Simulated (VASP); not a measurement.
# YN (Fm-3m) in VASP: a series of runs

The runs below take YN through G0W0 quasiparticle levels, density of states, band structure, with PBE, PBEsol+D3, LDA, PW91, PBE-EpsX.

Everything below comes from runs of VASP 6.6.1. Logs are shortened: lines on timing, memory, paths and dates and some standing lists are left out, and cuts for length are marked.

## Step 1: The structure

It takes space group Fm-3m (No. 225, cubic). The conventional cell has a = 4.877 Å, b = 4.877 Å, c = 4.877 Å, α = 90.00°, β = 90.00°, γ = 90.00°. Y (site symmetry m-3m) has 6 N at 2.44 Å as nearest neighbours. N (site symmetry m-3m) has 6 Y at 2.44 Å as nearest neighbours.

## Step 2: G0W0 quasiparticle levels, PBE

POSCAR

```
YN
1.0
    0.0000000000      2.4385000000      2.4385000000
    2.4385000000      0.0000000000      2.4385000000
    2.4385000000      2.4385000000      0.0000000000
Y N
1 1
Direct
    0.0000000000      0.0000000000      0.0000000000
    0.5000000000      0.5000000000      0.5000000000
```

INCAR.step1

```
PREC     = Accurate       # precision mode
ENCUT    = 450            # plane-wave cutoff, eV
EDIFF    = 1E-8           # SCF threshold, eV
ISMEAR   = 0              # smearing method
SIGMA    = 0.01           # smearing width, eV
LREAL    = False          # projectors in reciprocal space
LASPH    = True           # aspherical terms in the spheres
NELM     = 60             # most SCF steps
ALGO     = Fast           # electronic algorithm
LWAVE    = True           # write WAVECAR
LCHARG   = False          # write CHGCAR
GGA      = PE             # functional
```

INCAR.step2

```
PREC     = Accurate       # precision mode
ENCUT    = 450            # plane-wave cutoff, eV
EDIFF    = 1E-8           # SCF threshold, eV
ISMEAR   = 0              # smearing method
SIGMA    = 0.01           # smearing width, eV
LREAL    = False          # projectors in reciprocal space
LASPH    = True           # aspherical terms in the spheres
NELM     = 1              # most SCF steps
ALGO     = Exact          # electronic algorithm
LWAVE    = True           # write WAVECAR
LCHARG   = False          # write CHGCAR
GGA      = PE             # functional
NBANDS   = 78             # bands
LOPTICS  = True           # frequency-dependent dielectric function
ISTART   = 1
```

INCAR.step3

```
PREC     = Accurate       # precision mode
ENCUT    = 450            # plane-wave cutoff, eV
EDIFF    = 1E-8           # SCF threshold, eV
ISMEAR   = 0              # smearing method
SIGMA    = 0.01           # smearing width, eV
LREAL    = False          # projectors in reciprocal space
LASPH    = True           # aspherical terms in the spheres
ALGO     = EVGW0          # electronic algorithm
LWAVE    = False          # write WAVECAR
LCHARG   = False          # write CHGCAR
GGA      = PE             # functional
NELMGW   = 1            
NBANDS   = 78             # bands
ENCUTGW  = 150            # cutoff of the response function
NOMEGA   = 64             # frequency points
PRECFOCK = Fast         
ISTART   = 1            
NBANDSGW = 16
```

KPOINTS

```
regular mesh
0
Gamma
  6 6 6
```

Potentials or basis: VASP PAW PBE potentials, release 64 (Y_sv_GW, N_GW).

Run with:

```sh
$ cat potpaw_PBE.64/Y_sv_GW/POTCAR potpaw_PBE.64/N_GW/POTCAR > POTCAR
$ cp INCAR.step1 INCAR
$ mpirun -np 1 vasp_std > vasp.out
$ cp INCAR.step2 INCAR
$ mpirun -np 1 vasp_std > vasp.out
$ cp INCAR.step3 INCAR
$ mpirun -np 1 vasp_std > vasp.out
```

OUTCAR:

```text
PREC = Accurate
   ENCUT = 450
   EDIFF = 1E-8
   ISMEAR = 0
   LREAL = False
   LASPH = True
   GGA = PE
   NELMGW = 1
   ENCUTGW = 150
   PRECFOCK = Fast
   ISTART = 1

 ion  position               nearest neighbor table
   1  0.000  0.000  0.000-
   2  0.500  0.500  0.500-

  LATTYP: Found a face centered cubic cell.
 ALAT       =     4.8770000000

  Lattice vectors:

 A1 = (   0.0000000000,   2.4385000000,   2.4385000000)
 A2 = (   2.4385000000,   0.0000000000,   2.4385000000)
 A3 = (   2.4385000000,   2.4385000000,   0.0000000000)

Analysis of symmetry for initial positions (statically):
=====================================================================
 Subroutine PRICEL returns:
 Original cell was already a primitive cell.

 Routine SETGRP: Setting up the symmetry group for a
 face centered cubic supercell.

 Subroutine GETGRP returns: Found 48 space group operations
 (whereof 48 operations were pure point group operations)
 out of a pool of 48 trial point group operations.

The static configuration has the point symmetry O_h .

Analysis of symmetry for dynamics (positions and initial velocities):
=====================================================================
 Subroutine PRICEL returns:
 Original cell was already a primitive cell.

 Routine SETGRP: Setting up the symmetry group for a
 face centered cubic supercell.

 Subroutine GETGRP returns: Found 48 space group operations
 (whereof 48 operations were pure point group operations)
 out of a pool of 48 trial point group operations.

The dynamic configuration has the point symmetry O_h .

 Subroutine INISYM returns: Found 48 space group operations
 (whereof 48 operations are pure point group operations),
 and found     1 'primitive' translations

----------------------------------------------------------------------------------------

                                     Primitive cell

  volume of cell :      29.0000

  direct lattice vectors                    reciprocal lattice vectors
     0.000000000  2.438500000  2.438500000    -0.205044084  0.205044084  0.205044084
[... 46 lines left out ...]
  0.500000  0.000000  0.000000      4.000000
  0.166667  0.166667  0.000000      6.000000
  0.333333  0.166667  0.000000     24.000000
[... 8 lines left out ...]
 -0.333333  0.333333  0.166667     24.000000
 -0.333333  0.500000  0.166667     12.000000
   k-points           NKPTS =     16   k-points in BZ     NKDIM =    216   number of bands    NBANDS=     78
   number of dos      NEDOS =    301   number of ions     NIONS =      2
   total plane-waves  NPLWV =  13824
   dimension x,y,z NGX =    24 NGY =   24 NGZ =   24
   dimension x,y,z NGXF=    48 NGYF=   48 NGZF=   48
   ions per type =               1   1
   NGX,Y,Z   is equivalent  to a cutoff of  11.57, 11.57, 11.57 a.u.
   NGXF,Y,Z  is equivalent  to a cutoff of  23.14, 23.14, 23.14 a.u.
 SYSTEM =  unknown system
   PREC   = accura    normal or accurate (medium, high low for compatibility)
   ISTART =      1    job   : 0-new  1-cont  2-samecut
   ICHARG =      0    charge: 1-file 2-atom 10-const
   ISPIN  =      1    spin polarized calculation?
   LNONCOLLINEAR =      F non collinear calculations
   LSORBIT =      F    spin-orbit coupling
   LASPH  =      T    aspherical Exc in radial PAW
   ENCUT  =  450.0 eV  33.07 Ry    5.75 a.u.   5.96  5.96  5.96*2*pi/ulx,y,z
   NELM   =     60;   NELMIN=  2; NELMDL=  0     # of ELM steps
   EDIFF  = 0.1E-07   stopping-criterion for ELM
   LREAL  =      F    real-space projection
   EDIFFG = 0.1E-06   stopping-criterion for IOM
   NSW    =      0    number of steps for IOM
   IBRION =     -1    ionic relax: 0-MD 1-quasi-New 2-CG
   NFREE  =      0    steps in history (QN), initial steepest desc. (CG)
   ISIF   =      0    stress and relaxation
   ISYM   =      3    0-nonsym 1-usesym 2-fastsym
   POTIM  = 0.5000    time-step for ionic-motion
   TEBEG  =    0.0;   TEEND  =   0.0 temperature during run
   PSTRESS=    0.0 pullay stress
   NELECT =      16.0000    total number of electrons
   NUPDOWN=      -1.0000    fix difference up-down
   EMIN   =  10.00;   EMAX   =-10.00  energy-range for DOS
   EFERMI =   0.00;   METHOD = LEGACY
   ISMEAR =     0;   SIGMA  =   0.01  broadening in eV -4-tet -1-fermi 0-gaus
   EFERMI_NEDOS =   21; number of points for ismear=-14 and -15
   IALGO  =     38    algorithm
   IMIX   =      4    mixing-type and parameters
     AMIX     =   0.40;   BMIX     =  1.00
     AMIX_MAG =   1.60;   BMIX_MAG =  1.00
  volume/ion in A,a.u.               =      14.50        97.85
  Fermi-wavevector in a.u.,A,eV,Ry     =   1.342710  2.537353 24.529520  1.802869
  Thomas-Fermi vector in A             =   2.470842
   LORBIT       =      0    0 simple, 1 ext, 2 COOP (PROOUT), +10 PAW based schemes
   GGA     = PE    functional components
   LHFCALC =     T    Hartree Fock is set to
   PRECFOCK=fast      Normal, Fast or Accurate (Low or Medium for compatibility)
   ENCUT4O =  -1.0   cutoff for four orbital integrals eV
   NKREDX  =     1    reduce k-point grid by
   NKREDY  =     1    reduce k-point grid by
   NKREDZ  =     1    reduce k-point grid by
   AEXX    =    1.0000 exact exchange contribution
   HFSCREEN=    0.0000 screening length (either q_TF or 0.3 A-1)
   HFSCREENC=   0.0000 screening length for correlation (either q_TF or 0.3 A-1)
   ENCUTFOCK=  -1.0 apply spherical cutoff to Coloumb kernel
   IVDW    =     0    specifies the selected vdW correction
   LEPSILON=     F    determine dielectric tensor
   LRPA    =     F    only Hartree local field effects (RPA)
   LRPAFORCE           =     F    calculate RPA forces
   ENCUTGW             = 150.0    cutoff for response function in eV
   ENCUTGWSOFT         = 120.0    soft cutoff for Coulomb kernel in GW response function in eV
   ENCUTLF             =  -1.0    cutoff for local field effects
   NELMGW              =     1    number of iterations in solving QP/BSE equation
   NELMHF              =     1    number of iterations in the inner HF iteration
   NKREDLFX            =     1    NKREDLFY  =   1   NKREDLFZ  =   1
 non-spin polarized calculation
 Gauss-broadening in eV      SIGMA  =   0.01
  energy-cutoff  :      450.00
  volume of cell :       29.00
 maximum number of plane-waves:       636
  NGX = 14; NGY = 14; NGZ = 14
   NGX = 11   NGY = 11   NGZ = 11
 maximum number of plane-waves:       129

 QP shifts <psi_nk| G(iteration)W_0 |psi_nk>: iteration 1
 for sc-GW calculations column KS-energies equals QP-energies in previous step
 and V_xc(KS)=  KS-energies - (<T + V_ion + V_H > + <T+V_H+V_ion>^1  + <V_x>^1)

 k-point   1 :       0.0000    0.0000    0.0000
  band No.  KS-energies  QP-energies   sigma(KS)   V_xc(KS)     V^pw_x(r,r')   Z            occupation Imag(sigma)

      1     -33.0849     -33.8646     -20.5395     -19.2376     -31.8905       0.5989       2.0000       1.2033
      2     -12.7446     -13.9811     -19.9554     -18.2248     -25.4606       0.7145       2.0000       0.4617
      3     -12.7446     -13.9811     -19.9554     -18.2248     -25.4606       0.7145       2.0000       0.4617
      4     -12.7446     -13.9811     -19.9554     -18.2248     -25.4606       0.7145       2.0000       0.4617
      5      -5.2174      -5.8694     -16.9562     -15.9083     -25.1141       0.6223       2.0000       1.1095
      6       7.6930       7.5699     -16.6852     -16.5161     -19.5546       0.7278       2.0000       0.1713
[... 295 lines left out ...]
      2     -13.4850     -14.7017     -19.3041     -17.5623     -25.1470       0.6985       2.0000       0.5965
      3     -13.2176     -14.4391     -19.5481     -17.8090     -25.2556       0.7023       2.0000       0.5386
      4     -13.1458     -14.3550     -19.5774     -17.8714     -25.3464       0.7088       2.0000       0.5569
      5      -4.4382      -5.1060     -17.7249     -16.6952     -25.5586       0.6485       2.0000       1.0440
      6       5.9216       5.6714     -15.6049     -15.2534     -18.9094       0.7117       2.0000       0.2387
[... 8 lines left out ...]
     15      19.8269      20.6159     -12.1222     -13.1348      -5.8125       0.7792       0.0000      -0.7830
     16      22.5189      23.2561     -11.6782     -12.6261      -5.0884       0.7777       0.0000      -0.9600
```

OUTCAR.step1:

```text
PREC = Accurate
   ENCUT = 450
   EDIFF = 1E-8
   ISMEAR = 0
   LREAL = False
[... 452 lines left out ...]
      0.00000      0.00000      0.00000        -0.000000     -0.000000     -0.000000
      2.43850      2.43850      2.43850         0.000000      0.000000      0.000000
 -----------------------------------------------------------------------------------
    total drift:                                0.000000     -0.000000     -0.000000

  FREE ENERGIE OF THE ION-ELECTRON SYSTEM (eV)
  ---------------------------------------------------
  free  energy   TOTEN  =       -20.3594152989 eV

  energy  without entropy=      -20.3594152989  energy(sigma->0) =      -20.35941530
```

Run time: 4.3 min. Hardware: 1 thread of Intel Xeon 6975P-C (Granite Rapids), shared host; peak memory 0.45 GiB.

Results:

```
Band gap on the k mesh, mean-field level : 0.16 eV, indirect (least direct gap 0.54 eV)
Quasiparticle gap                        : 0.60 eV
Least direct quasiparticle gap           : 1.05 eV
```

Caveat: the cutoff is under 1.25 times the usual one of these potentials, so pressure, stress and relaxed cells hold a basis-set (Pulay) error; bands, screening cutoff and mesh are small and nothing is extrapolated, so the quasiparticle values aren't converged.

## Step 3: Density of states, PBEsol+D3, spin-orbit coupling, no magnetisation (atoms moved at random, drawn with an rms of 0.05 Å)

run.py

```python
from ase.calculators.vasp import Vasp
from ase.dft.dos import DOS
from ase.io import read

atoms = read('YN.xyz')
calc = Vasp(
    directory='calc',
    xc='pbesol',
    pp='PBE',
    setups='recommended',
    prec='Accurate',
    encut=520,
    ediff=1e-06,
    ismear=-5,
    sigma=0.05,
    lreal=False,
    lasph=True,
    nelm=100,
    algo='Normal',
    isif=2,
    lwave=False,
    lcharg=False,
    lorbit=11,
    lsorbit=True,
    gga_compat=False,
    lmaxmix=4,
    ivdw=11,
    kpts=[7, 7, 7],
    gamma=True,
)
atoms.calc = calc

print('energy (eV):', atoms.get_potential_energy())
print('free energy (eV):', atoms.get_potential_energy(force_consistent=True))
print('forces (eV/A):')
print(atoms.get_forces())
print('stress (eV/A^3, Voigt):', atoms.get_stress())
print('Fermi level (eV):', calc.get_fermi_level())
dos = DOS(calc, width=0.2, window=(-10, 10), npts=201)
print('E - E_F (eV), DOS (1/eV)')
for e, g in zip(dos.get_energies(), dos.get_dos()):
    print(f'{e:8.3f} {g:10.4f}')
```

YN.xyz

```xyz
2
Lattice="0.0000000000 2.4385000000 2.4385000000 2.4385000000 0.0000000000 2.4385000000 2.4385000000 2.4385000000 0.0000000000" Properties=species:S:1:pos:R:3 pbc="T T T"
Y     -0.0226585420      0.0117486930      0.0008534750
N      2.4516386380      2.3899080105      2.4084015945
```

Potentials or basis: VASP PAW PBE potentials, release 64 (Y_sv, N).

Run with:

```sh
$ python run.py
```

Run time: 7 min. Hardware: 1 thread of Intel Xeon 6975P-C (Granite Rapids), shared host; peak memory 0.56 GiB.

The run converged. Its results:

```yaml
Free_energy: -19.5476 eV
Pressure: -4.8 GPa
Largest_force: 0.093 eV/Å
Valence_electrons_inside_the_program's_atomic_spheres: Y 9.95; N 3.64
Dispersion_energy_per_atom: -0.190 eV
```

Forces on the atoms (eV/Å):
```
Y    0.037 -0.080 -0.031
N   -0.037  0.080  0.031
```

Stress tensor (GPa, compression positive):
```
-4.94  0.07  0.04
 0.07 -4.42 -0.06
 0.04 -0.06 -5.02
```

Caveat: the PAW data sets were made with another functional, which shifts forces and pressure a little.

## Step 4: Band structure, LDA (atoms moved at random, drawn with an rms of 0.15 Å)

POSCAR

```
YN
1.0
    0.0000000000      2.4385000000      2.4385000000
    2.4385000000      0.0000000000      2.4385000000
    2.4385000000      2.4385000000      0.0000000000
Y N
1 1
Cartesian
    0.0073276925     -0.1129732665     -0.0322516010
    2.4138492035      2.2752448635      2.4083650170
```

INCAR.step1

```
SYSTEM = YN
ALGO = Normal
EDIFF = 1E-7
ENCUT = 400
GGA = CA
ISIF = 2
ISMEAR = -4
LASPH = .TRUE.
LCHARG = .TRUE.
LMAXMIX = 4
LREAL = .FALSE.
LWAVE = .FALSE.
NELECT = 15.98
NELM = 80
PREC = Accurate
SIGMA = 0.2
```

KPOINTS.step1

```
k-points
0
G
  9 9 9
  0 0 0
```

INCAR.step2

```
SYSTEM = YN
ALGO = Normal
EDIFF = 1E-7
ENCUT = 400
GGA = CA
ICHARG = 11
ISIF = 2
ISMEAR = 0
LASPH = .TRUE.
LCHARG = .FALSE.
LMAXMIX = 4
LREAL = .FALSE.
LWAVE = .FALSE.
NELECT = 15.98
NELM = 80
PREC = Accurate
SIGMA = 0.05
```

KPOINTS.step2

```
path GXWKGLUWLK,UX
10
line-mode
reciprocal
 0.0000000000  0.0000000000  0.0000000000  G
 0.5000000000  0.0000000000  0.5000000000  X

 0.5000000000  0.0000000000  0.5000000000  X
 0.5000000000  0.2500000000  0.7500000000  W

 0.5000000000  0.2500000000  0.7500000000  W
 0.3750000000  0.3750000000  0.7500000000  K

 0.3750000000  0.3750000000  0.7500000000  K
 0.0000000000  0.0000000000  0.0000000000  G

 0.0000000000  0.0000000000  0.0000000000  G
 0.5000000000  0.5000000000  0.5000000000  L

 0.5000000000  0.5000000000  0.5000000000  L
 0.6250000000  0.2500000000  0.6250000000  U

 0.6250000000  0.2500000000  0.6250000000  U
 0.5000000000  0.2500000000  0.7500000000  W

 0.5000000000  0.2500000000  0.7500000000  W
 0.5000000000  0.5000000000  0.5000000000  L

 0.5000000000  0.5000000000  0.5000000000  L
 0.3750000000  0.3750000000  0.7500000000  K

 0.6250000000  0.2500000000  0.6250000000  U
 0.5000000000  0.0000000000  0.5000000000  X
```

Potentials or basis: VASP PAW LDA potentials, release 64 (Y_sv, N_s).

Run with:

```sh
$ cat potpaw_LDA.64/Y_sv/POTCAR potpaw_LDA.64/N_s/POTCAR > POTCAR
$ cp INCAR.step1 INCAR
$ cp KPOINTS.step1 KPOINTS
$ mpirun -np 1 vasp_std > vasp.out
$ cp INCAR.step2 INCAR
$ cp KPOINTS.step2 KPOINTS
$ mpirun -np 1 vasp_std > vasp.out
```

Wall time 39 s (1 thread of Intel Xeon 6975P-C (Granite Rapids), shared host); peak memory 0.23 GiB.

These settings aren't checked as converged: the numbers below hold their error.

What came out:

```yaml
Band_gap_along_the_path: none (metal or under the smearing width)
```

Caveat: the cell is charged against a uniform background, so pressure and absolute levels hang on convention; the log is that of the step along the path at fixed density, whose energy, stress, charges and moments have no meaning.

## Step 5: Density of states, PW91

run.py

```python
from ase.calculators.vasp import Vasp
from ase.dft.dos import DOS
from ase.io import read

atoms = read('POSCAR')
calc = Vasp(
    directory='calc',
    pp='PBE',
    setups='recommended',
    prec='Accurate',
    encut=520,
    ediff=1e-06,
    ismear=0,
    sigma=0.05,
    lreal=False,
    lasph=True,
    nelm=80,
    algo='Fast',
    isif=2,
    lwave=False,
    lcharg=False,
    lmaxmix=4,
    gga='91',
    lorbit=11,
    kpts=[9, 9, 9],
    gamma=True,
    nbands=15,
)
atoms.calc = calc

print('energy (eV):', atoms.get_potential_energy())
print('free energy (eV):', atoms.get_potential_energy(force_consistent=True))
print('forces (eV/A):')
print(atoms.get_forces())
print('stress (eV/A^3, Voigt):', atoms.get_stress())
print('Fermi level (eV):', calc.get_fermi_level())
dos = DOS(calc, width=0.1, window=(-10, 10), npts=201)
print('E - E_F (eV), DOS (1/eV)')
for e, g in zip(dos.get_energies(), dos.get_dos()):
    print(f'{e:8.3f} {g:10.4f}')
```

POSCAR

```
YN
1.0
    0.0000000000      2.4385000000      2.4385000000
    2.4385000000      0.0000000000      2.4385000000
    2.4385000000      2.4385000000      0.0000000000
Y N
1 1
Direct
    0.0000000000      0.0000000000      0.0000000000
    0.5000000000      0.5000000000      0.5000000000
```

Potentials or basis: VASP PAW PBE potentials, release 64 (Y_sv, N).

Run with:

```sh
$ python run.py
```

What it wrote:

```text
energy (eV): -18.32211081
free energy (eV): -18.3221113
forces (eV/A):
[[ 0. -0. -0.]
 [ 0.  0.  0.]]
stress (eV/A^3, Voigt): [-0.01688352 -0.01688352 -0.01688352  0.         -0.         -0.        ]
Fermi level (eV): 4.26841271
E - E_F (eV), DOS (1/eV)
 -10.000     0.0000
  -9.900     0.0000
  -9.800     0.0000
  -9.700     0.0000
  -9.600     0.0000
  -9.500     0.0000
[... 193 lines left out ...]
   9.900     0.9638
  10.000     2.0296
```

OUTCAR:

```text
ENCUT = 520.000000
   EDIFF = 1.00e-06
   GGA = 91
   PREC = Accurate
   ISIF = 2
   ISMEAR = 0
   LORBIT = 11
   NELM = 80
   LASPH = .TRUE.
[... 657 lines left out ...]
    total drift:                                0.000000      0.000000      0.000000

  FREE ENERGIE OF THE ION-ELECTRON SYSTEM (eV)
  ---------------------------------------------------
  free  energy   TOTEN  =       -18.3221112957 eV

  energy  without entropy=      -18.3221103235  energy(sigma->0) =      -18.32211081

 total charge

# of ion       s       p       d       f       tot
--------------------------------------------------
    1        2.195   6.548   1.076   0.096   9.915
    2        1.243   2.424   0.000   0.000   3.666
--------------------------------------------------
tot          3.438   8.972   1.076   0.096  13.581
```

INCAR:

```text
ENCUT = 520.000000
SIGMA = 0.050000
EDIFF = 1.00e-06
ALGO = Fast
GGA = 91
PREC = Accurate
ISIF = 2
ISMEAR = 0
LMAXMIX = 4
LORBIT = 11
NBANDS = 15
NELM = 80
LASPH = .TRUE.
LCHARG = .FALSE.
LWAVE = .FALSE.
LREAL = .FALSE.
```

Run time: 17 s. Hardware: 1 thread of Intel Xeon 6975P-C (Granite Rapids), shared host; peak memory 0.17 GiB.

What came out:

```yaml
Free_energy: -18.3221 eV
Pressure: 2.7 GPa
Band_gap_on_the_k_mesh: 0.24 eV, indirect (least direct gap 0.64 eV)
Valence_electrons_inside_the_program's_atomic_spheres: Y 9.91; N 3.67
```

States per cell in windows of 1 eV (zero at the valence-band top; states under -8 eV left out):
```
from (eV)  total  Y1_d  N2_p  Y1_p  Y1_s  Y1_f  N2_s
     -8.0   0.00  0.00  0.00  0.00  0.00  0.00  0.00
     -7.0   0.00  0.00  0.00  0.00  0.00  0.00  0.00
     -6.0   0.00  0.00  0.00  0.00  0.00  0.00  0.00
     -5.0   0.00  0.00  0.00  0.00  0.00  0.00  0.00
     -4.0   0.65  0.10  0.20  0.02  0.07  0.00  0.00
     -3.0   1.48  0.26  0.55  0.10  0.08  0.01  0.01
     -2.0   3.22  0.57  1.34  0.41  0.01  0.04  0.01
     -1.0   0.64  0.06  0.31  0.07  0.00  0.03  0.00
      0.0   0.05  0.02  0.01  0.00  0.00  0.00  0.00
      1.0   0.30  0.16  0.03  0.00  0.00  0.01  0.00
      2.0   0.49  0.27  0.06  0.00  0.00  0.02  0.00
      3.0   0.71  0.40  0.08  0.01  0.00  0.03  0.00
      4.0   1.03  0.60  0.11  0.02  0.01  0.04  0.01
      5.0   1.61  1.00  0.17  0.05  0.04  0.04  0.03
      6.0   2.03  1.36  0.18  0.07  0.07  0.03  0.05
      7.0   2.44  1.70  0.13  0.21  0.06  0.04  0.11
```

Caveat: the PAW data sets were made with another functional, which shifts forces and pressure a little; an odd mesh through Γ misses points on the zone boundary, where band edges often lie.

(Part 1 of 2 ends here.)
